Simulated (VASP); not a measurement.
Here is a VASP 6.6.1 calculation.

File INCAR:

```
SYSTEM = Se
PREC = Accurate ; ENCUT = 520
EDIFF = 1E-7 ; ISMEAR = 0
SIGMA = 0.1 ; LREAL = .False.
LASPH = .True. ; NELM = 80
ALGO = Normal ; ISIF = 3
LWAVE = .False. ; LCHARG = .False.
METAGGA = R2SCAN ; LMIXTAU = .True.
IBRION = 2 ; NSW = 80
EDIFFG = -0.002 ; PSTRESS = 1875.0
```

The input KPOINTS:

```
Automatic mesh
0
Gamma
  21 21 21
  0 0 0
```

Contents of POSCAR:

```
Se                                      
1.0
    1.9144887029      1.1053306093      0.9621257467
   -1.9144887029      1.1053306093      0.9621257467
    0.0000000000     -2.2106612186      0.9621257467
  Se            
     1
Direct
     0.0000000000000000    0.0000000000000000    0.0000000000000000
```

Potentials or basis: VASP PAW PBE potentials, release 64 (Se).

Run with:

```sh
$ cat potpaw_PBE.64/Se/POTCAR > POTCAR
$ mpirun -np 1 vasp_std > vasp.out
```

(1) Estimate the band gap on the k mesh.

(2) Estimate the space group after relaxing (to 0.05 Å).

(3) Estimate the relaxed cell.

(4) Predict the relaxed volume.

Answers

(1) none (metal or under the smearing width).

(2) R-3m (No. 166).

(3) a = 2.369 Å, b = 2.369 Å, c = 2.369 Å, α = 107.61°, β = 107.61°, γ = 107.61°.

(4) 10.89 Å³/atom.

Caveat: the pressure on the cell as given is tens of GPa; the cell is relaxed towards a set pressure, so the enthalpy falls and the energy may rise; the PAW data sets were made with another functional, which shifts forces and pressure a little.

Run time: the r2SCAN cell relaxation behind this took 26 min of wall time on one MPI rank of Intel Xeon Platinum 8488C (Sapphire Rapids). The host was shared with other jobs.
